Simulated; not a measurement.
## Ta2C: strain energy, fitted

Ta2C, P-3m1, a = 3.122 Å, c = 4.962 Å. The structure is a COD entry; whether it is the stable form wasn't checked. The program: PBE, PAW, 420 eV, Γ-centred 15×15×8 mesh on 3 atoms, Gaussian smearing 0.10 eV; no spin polarisation. Series: equal strain along all axes, cell held, atoms relaxed; x is the strain in per cent. y is the free energy over the unstrained cell, V0 = 13.957 Å³/atom.

```tsv
x (%)	y (meV/atom)
-3.0	?
-2.0	43.48
-1.0	10.55
0.0	0.00
1.0	9.69
2.0	37.62
3.0	81.88
```

Question: Fit y = c2 x² + c3 x³ to the other rows, turn c2 into a modulus, and predict the missing energy.

Answer: Least squares on the rows shown. y = 10.153 x² − 0.35413 x³. In eV per unit strain² c2 is 101.5; the stiffness is B for this strain (E = 9/2 B V0 ε², shape held): 2 × 101.5 × 160.2 / (9 × 13.957) = 259 GPa. At x = -3.0 the fit asked for gives 100.94 meV/atom. The run gave 101.02 meV/atom, so the fit is 0.08 meV/atom too low, within the rms miss on the fitted rows (0.09 meV/atom).

Spin–orbit coupling is left out, which can shift energies with elements as heavy as these.

Wall times with 3 atoms in the input, where recorded: PBE single point, 5.8 s; PBE relaxation (6 runs), 6.9 to 8.2 s each. They ran on one thread (processor not recorded). The times give a sense of scale, and aren't a controlled comparison. The program was a development build.
